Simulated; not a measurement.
Crystal: HgBr (Kuzminite).

```
Hg Br
1.0
    -2.33000    2.33000    5.56000
     2.33000   -2.33000    5.56000
     2.33000    2.33000   -5.56000
Hg Br
2 2
Cartesian
  0.0000 0.0000 9.8301
  0.0000 0.0000 1.2899
  0.0000 0.0000 7.2614
  0.0000 0.0000 3.8586
```

Program: an electronic-structure code. Alike in all runs: task band structure; potentials or basis built-in PAW; no spin polarisation; cell as given; smearing fixed.

Task: Order these runs on this cell by their band gap on the k mesh, lowest first.
A. level HSE06; k mesh 6 × 6 × 6; cutoff (eV) 420; level hse06
B. level r2SCAN; k mesh 8 × 8 × 8; cutoff (eV) 500; level r2scan
C. level PBE0; k mesh 6 × 6 × 6; cutoff (eV) 420; level pbe0
D. level LDA; k mesh 8 × 8 × 8; cutoff (eV) 420; level lda

Result: D (1.87 eV), B (2.33 eV), A (2.83 eV), C (3.49 eV).

Caveats: spin-orbit coupling is left out, which moves the levels of the heavy elements; the k mesh misses the band edges, so the gap on the mesh is wider than the one along the path (some runs).

Not every run made on this cell is shown here.

Timing: 4 timed runs behind this (inputs of 4 atoms) took 5 to 95 s of wall time each, on 2 threads of AMD EPYC 7R13 (Zen 3), plus one NVIDIA H100 GPU for 2 of the runs. The hosts were shared, and the program was a development build.
